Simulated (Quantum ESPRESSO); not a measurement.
**TiRh: equation of state with LDA**

TiRh:

```
CELL_PARAMETERS angstrom
2.98800 0.00000 0.00000
0.00000 2.98800 0.00000
0.00000 0.00000 3.35000
ATOMIC_POSITIONS crystal
Rh 0.00000 0.00000 0.00000
Ti 0.50000 0.50000 0.50000
```

```yaml
Program: Quantum ESPRESSO 7.5
Task: equation of state
Functional: LDA
Potentials_or_basis: GBRV 1.5 LDA
Cutoff: 612 eV
Density_cutoff: 4898 eV
k_mesh: 9 × 9 × 8
Occupations: fermi-dirac, width 0.05 eV
Spin: no spin polarisation
Form_of_the_LDA_correlation: PZ81
Mixing_beta: 0.5
Most_SCF_iterations: 120
SCF_threshold: 4e-10 Ry
```

```yaml
Equilibrium_volume: "14.09 Å³/atom (rough: see the caveat)"
Bulk_modulus_at_fixed_shape_and_positions: 225 GPa (rough)
```

Energy against volume, from the lowest point:
```tsv
volume (Å³/atom)	energy (meV/atom)
14.057	0.00
14.356	3.32
14.656	14.69
14.955	33.23
15.254	58.21
15.553	88.87
15.852	124.61
```

All runs of the series together: 110 s on 2 threads of Intel(R) Xeon(R) Platinum 8488C (Sapphire Rapids), on a shared host.

Caveat: the minimum lies near or beyond the end of the volumes run; the cell was scaled at fixed shape and fractional positions, which overstates the stiffness of a crystal with free parameters, most of all of layers and chains.
